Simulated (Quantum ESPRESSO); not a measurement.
# HfPbO3 (Pm-3m) in Quantum ESPRESSO: equation of state, part 2 of 2

Quantum ESPRESSO 7.5. The steps go on from the part before.

**3. Single point, PBEsol, 13.78 Å³/atom**

pw.in

```
&CONTROL
  calculation = 'scf'
  prefix = 'pwscf'
  outdir = './tmp'
  pseudo_dir = './pseudo'
  tprnfor = .true.
  tstress = .true.
  disk_io = 'nowf'
/
&SYSTEM
  ibrav = 0
  nat = 5
  ntyp = 3
  ecutwfc = 45
  ecutrho = 360
  nbnd = 31
  occupations = 'smearing'
  smearing = 'fd'
  degauss = 0.00367493
/
&ELECTRONS
  conv_thr = 1d-09
  electron_maxstep = 120
  mixing_beta = 0.5
/
ATOMIC_SPECIES
Pb   207.2000 pb_pbesol_v1.uspp.F.UPF
Hf   178.4900 hf_pbesol_v1.uspp.F.UPF
O     15.9990 o_pbesol_v1.2.uspp.F.UPF
CELL_PARAMETERS angstrom
   4.0993189667    0.0000000000    0.0000000000
   0.0000000000    4.0993189667    0.0000000000
   0.0000000000    0.0000000000    4.0993189667
ATOMIC_POSITIONS crystal
Pb     0.0000000000    0.0000000000    0.0000000000
Hf     0.5000000000    0.5000000000    0.5000000000
O      0.5000000000    0.5000000000    0.0000000000
O      0.5000000000    0.0000000000    0.5000000000
O      0.0000000000    0.5000000000    0.5000000000
K_POINTS automatic
7 7 7 0 0 0
```

Potentials or basis: GBRV 1.5 PBEsol.

On the command line:

```bash
OMP_NUM_THREADS=1 mpirun -n 2 pw.x -nk 2 -in pw.in > pw.out
```

pw.out:

```text
This program is part of the open-source Quantum ESPRESSO suite
     for quantum simulation of materials; please cite
         "P. Giannozzi et al., J. Phys.:Condens. Matter 21 395502 (2009);
         "P. Giannozzi et al., J. Phys.:Condens. Matter 29 465901 (2017);
         "P. Giannozzi et al., J. Chem. Phys. 152 154105 (2020);
     in publications or presentations arising from this work. More details at

     Message from routine setup:
     using ibrav=0 with symmetry is DISCOURAGED, use correct ibrav instead

     K-points division:     npool     =       2
     Subspace diagonalization in iterative solution of the eigenvalue problem:
     a serial algorithm will be used

     G-vector sticks info
     --------------------
     sticks:   dense  smooth     PW     G-vecs:    dense   smooth      PW
     Sum        1725     861    253                53715    18949    3071

     Using Slab Decomposition

     bravais-lattice index     =            0
     lattice parameter (alat)  =       7.7466  a.u.
     unit-cell volume          =     464.8702 (a.u.)^3
     number of atoms/cell      =            5
     number of atomic types    =            3
     number of electrons       =        44.00
     number of Kohn-Sham states=           31
     kinetic-energy cutoff     =      45.0000  Ry
     charge density cutoff     =     360.0000  Ry
     scf convergence threshold =      1.0E-09
     mixing beta               =       0.5000
     number of iterations used =            8  plain     mixing
     Exchange-correlation= SLA  PW   PSX  PSC
                           (   1   4  10   8   0   0   0)

     celldm(1)=   7.746590  celldm(2)=   0.000000  celldm(3)=   0.000000
     celldm(4)=   0.000000  celldm(5)=   0.000000  celldm(6)=   0.000000

     crystal axes: (cart. coord. in units of alat)
               a(1) = (   1.000000   0.000000   0.000000 )
               a(2) = (   0.000000   1.000000   0.000000 )
               a(3) = (   0.000000   0.000000   1.000000 )

     reciprocal axes: (cart. coord. in units 2 pi/alat)
               b(1) = (  1.000000  0.000000  0.000000 )
               b(2) = (  0.000000  1.000000  0.000000 )
               b(3) = (  0.000000  0.000000  1.000000 )

     PseudoPot. # 1 for Pb read from file:
     pb_pbesol_v1.uspp.F.UPF
     Pseudo is Ultrasoft + core correction, Zval = 14.0
     Generated by new atomic code, or converted to UPF format
     Using radial grid of  899 points,  6 beta functions with:
                l(1) =   0
                l(2) =   0
                l(3) =   1
                l(4) =   1
                l(5) =   2
                l(6) =   2
     Q(r) pseudized with  6 coefficients,  rinner =    1.000   1.000   1.000
                                                       1.000   1.000

     PseudoPot. # 2 for Hf read from file:
     hf_pbesol_v1.uspp.F.UPF
     Pseudo is Ultrasoft + core correction, Zval = 12.0
     Generated by new atomic code, or converted to UPF format
     Using radial grid of  921 points,  8 beta functions with:
                l(1) =   0
                l(2) =   0
                l(3) =   0
                l(4) =   1
                l(5) =   1
                l(6) =   2
                l(7) =   2
                l(8) =   3
     Q(r) pseudized with  6 coefficients,  rinner =    1.200   1.200   1.200
                                                       1.200   1.200   1.200
                                                       1.200

     PseudoPot. # 3 for O  read from file:
     o_pbesol_v1.2.uspp.F.UPF
     Pseudo is Ultrasoft + core correction, Zval =  6.0
     Generated by new atomic code, or converted to UPF format
     Using radial grid of  737 points,  5 beta functions with:
                l(1) =   0
                l(2) =   0
                l(3) =   1
                l(4) =   1
                l(5) =   2
     Q(r) pseudized with  8 coefficients,  rinner =    0.900   0.900   0.900
                                                       0.900   0.900

     atomic species   valence    mass     pseudopotential
     Pb               14.00   207.20000     Pb( 1.00)
     Hf               12.00   178.49000     Hf( 1.00)
     O                 6.00    15.99900     O ( 1.00)

     48 Sym. Ops., with inversion, found

   Cartesian axes

     site n.     atom                  positions (alat units)
         1        Pb     tau(   1) = (   0.0000000   0.0000000   0.0000000  )
         2        Hf     tau(   2) = (   0.5000000   0.5000000   0.5000000  )
         3        O      tau(   3) = (   0.5000000   0.5000000   0.0000000  )
         4        O      tau(   4) = (   0.5000000   0.0000000   0.5000000  )
         5        O      tau(   5) = (   0.0000000   0.5000000   0.5000000  )

     number of k points=    20  Fermi-Dirac smearing, width (Ry)=  0.0037
                       cart. coord. in units 2pi/alat
        k(    1) = (   0.0000000   0.0000000   0.0000000), wk =   0.0058309
        k(    2) = (   0.0000000   0.0000000   0.1428571), wk =   0.0349854
        k(    3) = (   0.0000000   0.0000000   0.2857143), wk =   0.0349854
        k(    4) = (   0.0000000   0.0000000   0.4285714), wk =   0.0349854
        k(    5) = (   0.0000000   0.1428571   0.1428571), wk =   0.0699708
        k(    6) = (   0.0000000   0.1428571   0.2857143), wk =   0.1399417
[... 12 lines left out ...]
        k(   19) = (   0.2857143   0.4285714   0.4285714), wk =   0.1399417
        k(   20) = (   0.4285714   0.4285714   0.4285714), wk =   0.0466472

     Dense  grid:    53715 G-vectors     FFT dimensions: (  48,  48,  48)

     Smooth grid:    18949 G-vectors     FFT dimensions: (  36,  36,  36)

     Check: negative core charge=   -0.000003

     Initial potential from superposition of free atoms

     starting charge      41.9979, renormalised to      44.0000

     negative rho (up, down):  1.327E-01 0.000E+00
     Starting wfcs are   34 randomized atomic wfcs

     Self-consistent Calculation

     iteration #  1     ecut=    45.00 Ry     beta= 0.50
     Davidson diagonalization with overlap
     ethr =  1.00E-02,  avg # of iterations =  3.4

     negative rho (up, down):  1.291E-01 0.000E+00

     total energy              =    -419.03510927 Ry
     estimated scf accuracy    <       1.84151163 Ry

     iteration #  2     ecut=    45.00 Ry     beta= 0.50
     Davidson diagonalization with overlap
     ethr =  4.19E-03,  avg # of iterations =  2.4
[... 19 lines left out ...]
     negative rho (up, down):  1.331E-01 0.000E+00

     total energy              =    -419.61200293 Ry
     estimated scf accuracy    <       0.00124949 Ry

     iteration #  5     ecut=    45.00 Ry     beta= 0.50
     Davidson diagonalization with overlap
     c_bands:  1 eigenvalues not converged
     c_bands:  1 eigenvalues not converged
     ethr =  2.84E-06,  avg # of iterations = 10.2

     negative rho (up, down):  1.335E-01 0.000E+00

     total energy              =    -419.61212495 Ry
     estimated scf accuracy    <       0.00005998 Ry

     iteration #  6     ecut=    45.00 Ry     beta= 0.50
     Davidson diagonalization with overlap
     ethr =  1.36E-07,  avg # of iterations =  9.7
[... 24 lines left out ...]
     iteration #  9     ecut=    45.00 Ry     beta= 0.50
     Davidson diagonalization with overlap
     ethr =  1.67E-11,  avg # of iterations =  2.6

     negative rho (up, down):  1.336E-01 0.000E+00

     End of self-consistent calculation

          k = 0.0000 0.0000 0.0000 (  2373 PWs)   bands (ev):

   -49.3879 -18.2580 -18.2580 -18.2580  -6.9546  -6.2097  -6.2097  -5.3704
    -5.3704  -5.3704  -5.2202  -5.2202   4.0563   7.3839   7.3839   7.3839
     9.1074   9.1074   9.1074   9.7452   9.7452   9.7452  14.4370  14.4370
    14.4370  16.8922  16.8922  16.8922  18.8857  18.8857  19.4674

          k = 0.0000 0.0000 0.1429 (  2381 PWs)   bands (ev):

   -49.3878 -18.2901 -18.2570 -18.2570  -6.8563  -6.1796  -6.1120  -5.3750
    -5.3750  -5.3699  -5.2528  -5.2014   3.8357   7.4179   7.4179   7.5239
     8.9610   8.9610   9.0580   9.2593   9.7012   9.7012  14.4470  14.8412
    14.8412  15.7990  16.8130  16.8130  19.0096  19.4716  19.6862
[... 120 lines left out ...]
          k = 0.4286 0.4286 0.4286 (  2365 PWs)   bands (ev):

   -49.3864 -18.4030 -18.4028 -18.4028  -5.7906  -5.7645  -5.7645  -5.3403
    -5.3403  -4.7865  -4.7611  -4.7611   3.8463   5.5068   5.5068   5.8081
     6.1255   6.3211   6.3211  10.0504  10.0504  10.0757  15.5260  15.9951
    15.9951  18.1994  18.2444  18.2444  19.4829  21.2496  21.2496

     the Fermi energy is    11.3038 ev

!    total energy              =    -419.61214954 Ry
     estimated scf accuracy    <          2.8E-10 Ry
     smearing contrib. (-TS)   =      -0.00000000 Ry
     internal energy E=F+TS    =    -419.61214954 Ry

     The total energy is F=E-TS. E is the sum of the following terms:
     one-electron contribution =     -62.05353967 Ry
     hartree contribution      =      60.94618055 Ry
     xc contribution           =    -160.14363049 Ry
     ewald contribution        =    -258.36115992 Ry

     convergence has been achieved in   9 iterations

     negative rho (up, down):  1.336E-01 0.000E+00

     Forces acting on atoms (cartesian axes, Ry/au):

     atom    1 type  1   force =     0.00000000    0.00000000    0.00000000
     atom    2 type  2   force =     0.00000000    0.00000000    0.00000000
     atom    3 type  3   force =     0.00000000    0.00000000    0.00000000
     atom    4 type  3   force =     0.00000000    0.00000000    0.00000000
     atom    5 type  3   force =     0.00000000    0.00000000    0.00000000

     Total force =     0.000000     Total SCF correction =     0.000000

     Computing stress (Cartesian axis) and pressure

     negative rho (up, down):  1.336E-01 0.000E+00
          total   stress  (Ry/bohr**3)                   (kbar)     P=       16.89
   0.00011483   0.00000000   0.00000000           16.89        0.00        0.00
   0.00000000   0.00011483   0.00000000            0.00       16.89        0.00
   0.00000000   0.00000000   0.00011483            0.00        0.00       16.89

=------------------------------------------------------------------------------=
   JOB DONE.
=------------------------------------------------------------------------------=
```

Run time: 23 s. Hardware: 2 MPI ranks of Arm Neoverse V2, shared host; peak memory 0.5 GiB.

Results:

```
Free energy            : -5709.1141 eV
Pressure               : 1.7 GPa
Band gap on the k mesh : 2.77 eV, indirect (least direct gap 2.81 eV)
```

Caveat: spin-orbit coupling is left out, which as a rule narrows the gap of such compounds by several tenths of an eV; an odd mesh through Γ misses points on the zone boundary, where band edges often lie.

**4. Single point, PBEsol, 14.06 Å³/atom**

pw.in: that of step 3 with these lines changed.

```diff
@@ -30,5 +30,5 @@
 CELL_PARAMETERS angstrom
-   4.0993189667    0.0000000000    0.0000000000
-   0.0000000000    4.0993189667    0.0000000000
-   0.0000000000    0.0000000000    4.0993189667
+   4.1275910254    0.0000000000    0.0000000000
+   0.0000000000    4.1275910254    0.0000000000
+   0.0000000000    0.0000000000    4.1275910254
 ATOMIC_POSITIONS crystal
```

On the command line:

```bash
OMP_NUM_THREADS=1 mpirun -n 2 pw.x -nk 2 -in pw.in > pw.out
```

Wall time 24 s (2 MPI ranks of Arm Neoverse V2, shared host); peak memory 0.52 GiB.

Results (log left out):

```yaml
Free_energy: -5709.1144 eV
Pressure: -2.0 GPa
Band_gap_on_the_k_mesh: 2.69 eV, indirect (least direct gap 2.78 eV)
```

Caveat: spin-orbit coupling is left out, which as a rule narrows the gap of such compounds by several tenths of an eV; an odd mesh through Γ misses points on the zone boundary, where band edges often lie.

**5. Single point, PBEsol, 14.35 Å³/atom**

pw.in: that of step 4 with these lines changed.

```diff
@@ -30,5 +30,5 @@
 CELL_PARAMETERS angstrom
-   4.1275910254    0.0000000000    0.0000000000
-   0.0000000000    4.1275910254    0.0000000000
-   0.0000000000    0.0000000000    4.1275910254
+   4.1554810000    0.0000000000    0.0000000000
+   0.0000000000    4.1554810000    0.0000000000
+   0.0000000000    0.0000000000    4.1554810000
 ATOMIC_POSITIONS crystal
```

On the command line:

```bash
OMP_NUM_THREADS=1 mpirun -n 2 pw.x -nk 2 -in pw.in > pw.out
```

Wall time 24 s (2 MPI ranks of Arm Neoverse V2, shared host); peak memory 0.52 GiB.

Results (log left out):

| Quantity | Value |
| --- | --- |
| Free energy | -5709.0831 eV |
| Pressure | -5.3 GPa |
| Band gap on the k mesh | 2.62 eV, indirect (least direct gap 2.76 eV) |

Caveat: spin-orbit coupling is left out, which as a rule narrows the gap of such compounds by several tenths of an eV; an odd mesh through Γ misses points on the zone boundary, where band edges often lie.

**6. Single point, PBEsol, 14.64 Å³/atom**

pw.in: that of step 5 with these lines changed.

```diff
@@ -30,5 +30,5 @@
 CELL_PARAMETERS angstrom
-   4.1554810000    0.0000000000    0.0000000000
-   0.0000000000    4.1554810000    0.0000000000
-   0.0000000000    0.0000000000    4.1554810000
+   4.1830015437    0.0000000000    0.0000000000
+   0.0000000000    4.1830015437    0.0000000000
+   0.0000000000    0.0000000000    4.1830015437
 ATOMIC_POSITIONS crystal
```

Potentials or basis: GBRV 1.5 PBEsol.

On the command line:

```bash
OMP_NUM_THREADS=1 mpirun -n 2 pw.x -nk 2 -in pw.in > pw.out
```

It took 23 s on 2 MPI ranks of Arm Neoverse V2, shared host; peak memory 0.54 GiB.

The run converged. Its results:

| Property | Result |
| --- | --- |
| Free energy | -5709.0237 eV |
| Pressure | -8.3 GPa |
| Band gap on the k mesh | 2.55 eV, indirect (least direct gap 2.74 eV) |

Caveat: spin-orbit coupling is left out, which as a rule narrows the gap of such compounds by several tenths of an eV; an odd mesh through Γ misses points on the zone boundary, where band edges often lie.

**7. Single point, PBEsol, 14.93 Å³/atom**

pw.in: that of step 6 with these lines changed.

```diff
@@ -30,5 +30,5 @@
 CELL_PARAMETERS angstrom
-   4.1830015437    0.0000000000    0.0000000000
-   0.0000000000    4.1830015437    0.0000000000
-   0.0000000000    0.0000000000    4.1830015437
+   4.2101646525    0.0000000000    0.0000000000
+   0.0000000000    4.2101646525    0.0000000000
+   0.0000000000    0.0000000000    4.2101646525
 ATOMIC_POSITIONS crystal
```

On the command line:

```bash
OMP_NUM_THREADS=1 mpirun -n 2 pw.x -nk 2 -in pw.in > pw.out
```

It took 24 s on 2 MPI ranks of Arm Neoverse V2, shared host; peak memory 0.54 GiB.

The run converged. Its results:

```yaml
Free_energy: -5708.9393 eV
Pressure: -10.9 GPa
Band_gap_on_the_k_mesh: 2.48 eV, indirect (least direct gap 2.71 eV)
```

Caveat: spin-orbit coupling is left out, which as a rule narrows the gap of such compounds by several tenths of an eV; an odd mesh through Γ misses points on the zone boundary, where band edges often lie.

**8. Single point, PBEsol, 15.21 Å³/atom**

pw.in: that of step 7 with these lines changed.

```diff
@@ -30,5 +30,5 @@
 CELL_PARAMETERS angstrom
-   4.2101646525    0.0000000000    0.0000000000
-   0.0000000000    4.2101646525    0.0000000000
-   0.0000000000    0.0000000000    4.2101646525
+   4.2369817109    0.0000000000    0.0000000000
+   0.0000000000    4.2369817109    0.0000000000
+   0.0000000000    0.0000000000    4.2369817109
 ATOMIC_POSITIONS crystal
```

On the command line:

```bash
OMP_NUM_THREADS=1 mpirun -n 2 pw.x -nk 2 -in pw.in > pw.out
```

It took 24 s on 2 MPI ranks of Arm Neoverse V2, shared host; peak memory 0.54 GiB.

It converged, with:

| Quantity | Value |
| --- | --- |
| Free energy | -5708.8325 eV |
| Pressure | -13.3 GPa |
| Band gap on the k mesh | 2.42 eV, indirect (least direct gap 2.69 eV) |

Caveat: spin-orbit coupling is left out, which as a rule narrows the gap of such compounds by several tenths of an eV; an odd mesh through Γ misses points on the zone boundary, where band edges often lie.

**9. Equation of state, PBEsol**

Potentials or basis: GBRV 1.5 PBEsol.

This step only gathers the single runs of the series.

Results:

```yaml
Equilibrium_volume: 13.92 Å³/atom
Bulk_modulus: 180 GPa
Pressure_derivative_of_the_bulk_modulus: 4.4
```

Energy against volume, from the lowest point:
```tsv
volume (Å³/atom)	energy (meV/atom)
13.490	7.08
13.777	0.04
14.064	0.00
14.351	6.26
14.638	18.13
14.925	35.00
15.212	56.37
```
